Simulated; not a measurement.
input.yaml

```yaml
crystal:
  lattice:
    - [3.9401816596, 0.0, 0.0]
    - [0.0, 3.9401816596, 0.0]
    - [0.0, 0.0, 3.9401816596]
  atoms:
    - { symbol: Ag, position: [0.0, 0.0, 0.0] }
    - { symbol: Pt, position: [0.0, 0.5, 0.5] }
    - { symbol: Pt, position: [0.5, 0.0, 0.5] }
    - { symbol: Pt, position: [0.5, 0.5, 0.0] }
basis:
  ecutwfc: 420
kpoints:
  mp_grid: { grid: [10, 10, 10] }
  band_path:
    path:
      - [[0.0, 0.0, 0.0], [0.0, 0.5, 0.0], [0.5, 0.5, 0.0], [0.0, 0.0, 0.0], [0.5, 0.5, 0.5], [0.0, 0.5, 0.0]]
      - [[0.5, 0.5, 0.5], [0.5, 0.5, 0.0]]
    npoints: 14
hamiltonian:
  xc: pbesol
scf:
  occupations: { method: gaussian, width: 0.1 }
  n_extra_bands: 10
output:
  forces: true
  stress: true
  eigenvalues: true
  populations: true
  dos: { projected: true, de: 0.02, nscf_kmesh: { grid: [15, 15, 15] } }
  bader: true
```

Command:
```bash
dft run input.yaml --threads 1 --pin off --max-ram 2560MiB --backend cpu --events-out ev --progress --plain --runs-dir out
```

Method: DFT PBEsol, scalar-relativistic, plane waves, PAW.

Abridged output (final results; tables in files aren't shown):

```
SCF 1 converged in 6 iterations: F = -44673.588695 eV  dr2 = 5.87e-8
SCF converged after 6 iterations
Free energy (F): -44673.588695 eV
Harris-Foulkes:  -44673.588695 eV  (|F-HF|=3.63e-8)
Internal energy: -44673.567533 eV  (E = F + TS)
E sigma→0 (E₀):  -44673.578114 eV
Entropy (-TS):   -0.021162 eV (-5.291 meV/atom)
Fermi energy:    21.774956 eV
--- Per-component energies (eV) ---
  E_band       = -603.228450
  E_kinetic    = 2442.058189
  E_local      = -6480.177896  (includes V_loc(G=0)·N_el)
  E_nonlocal   = 691.959207
  E_hartree    = 2584.356652
  E_xc         = -965.314703
  E_vxc        = -1142.433169  (∫ρ·V_xc dr)
  E_paw        = -31783.171952  (= ΣΔE_a)
  E_vpaw       = -1283.350998  (= ΣTr[D̂ρ^β])
  E_aug_tail   = 0.000861  (compensation charges beyond the density's cutoff)
  E_ewald      = -11164.461575
  E_core_change = 1.183683  (= ΣΔE_core)
  E_smearing   = -0.021162  (= −TS)
--- Forces (eV/Å), atoms counted from 1 ---
  atom   1  Ag     0.00000000     0.00000000     0.00000000
  atom   2  Pt     0.00000000     0.00000000     0.00000000
  atom   3  Pt     0.00000000     0.00000000     0.00000000
  atom   4  Pt     0.00000000     0.00000000     0.00000000
--- Stress (GPa, compression-positive) ---
       -0.000699       0.000000       0.000000
        0.000000      -0.000699       0.000000
        0.000000       0.000000      -0.000699
  P = ⅓ Tr σ = -0.0007 GPa (-0.007 kbar)
--- Band table (eV; the first three rows and the last of 56) ---
  k-point 0: bands = ["-76.4439", "-76.4128", "-76.4128", "-69.8816", "-33.3935", "-33.3935", "-33.3935", "-30.7872", "-30.7872", "-30.7872", "-30.5597", "-30.5597", "-30.5597", "-30.4780", "-30.4780", "-30.4780", "12.2167", "14.9847", "14.9847", "15.1594", "15.4029", "15.4029", "15.4029", "17.8382", "17.8382", "17.8382", "19.4467", "19.4467", "21.1708", "21.1708", "21.1708", "21.3317", "21.3317", "22.0519", "22.4790", "22.4790", "22.4790", "23.6952", "23.6952", "23.6952", "30.1443", "30.1443", "31.6347", "33.0407", "33.0407", "33.0407", "33.5460"]
  k-point 1: bands = ["-76.4432", "-76.4134", "-76.4128", "-69.8816", "-33.3933", "-33.3933", "-33.3933", "-30.7834", "-30.7834", "-30.7806", "-30.5609", "-30.5609", "-30.5600", "-30.4859", "-30.4810", "-30.4810", "12.3454", "15.0431", "15.0703", "15.2422", "15.4518", "15.4771", "15.4771", "17.7691", "17.8919", "17.8919", "19.3615", "19.4689", "20.8373", "20.8373", "21.1631", "21.1968", "21.2974", "21.9405", "21.9981", "21.9981", "22.4793", "23.0514", "24.4472", "24.4472", "30.0219", "30.4066", "31.9016", "33.0565", "33.0565", "33.2331", "33.3961"]
  k-point 2: bands = ["-76.4413", "-76.4154", "-76.4127", "-69.8816", "-33.3927", "-33.3927", "-33.3926", "-30.7730", "-30.7730", "-30.7614", "-30.5644", "-30.5644", "-30.5608", "-30.5086", "-30.4890", "-30.4890", "12.7224", "15.1884", "15.3106", "15.4870", "15.5951", "15.6979", "15.6979", "17.5725", "18.0418", "18.0418", "19.1166", "19.5330", "20.0462", "20.0462", "20.8110", "21.1440", "21.1779", "21.3962", "21.3962", "21.6493", "21.7163", "22.4801", "25.7062", "25.7062", "29.7213", "30.1332", "32.7018", "32.7018", "33.0958", "33.4935", "33.5606"]
  k-point 55: bands = ["-76.4230", "-76.4230", "-76.4230", "-69.8816", "-33.3966", "-33.3966", "-33.3966", "-30.9258", "-30.7059", "-30.7059", "-30.7059", "-30.5403", "-30.5403", "-30.4548", "-30.4548", "-30.4548", "14.7373", "14.7373", "14.7373", "15.3068", "17.3124", "17.3124", "17.7376", "17.7376", "17.7376", "18.2283", "18.2283", "18.2283", "20.9369", "20.9369", "20.9369", "21.2020", "21.2020", "21.4651", "21.4651", "21.4651", "21.4729", "22.0547", "22.0547", "22.0547", "27.0938", "27.0938", "27.0938", "28.7706", "36.3815", "36.4900", "36.4900"]
--- Löwdin populations: 4 sites ---
  site symbol q [e]
     0     Ag     18.5806
     1     Pt     17.9526
     2     Pt     17.9526
     3     Pt     17.9526
  spilling = 0.007694 (of n_electrons = 73.000000)
--- Bader charges: 4 sites ---
  site symbol charge [e]  shift [e]
     0     Ag      0.2949     0.0005
     1     Pt     -0.0983     0.0002
     2     Pt     -0.0983     0.0002
     3     Pt     -0.0983     0.0002
  estimated error of the sums over rays = 4.0e-4 e
```

The calculation finished and met its thresholds.

The run took 46 s on 1 thread of Arm Neoverse V1 (shared host), peak memory 0.45 GiB.

Spin–orbit coupling is left out, which can shift energies with elements as heavy as these.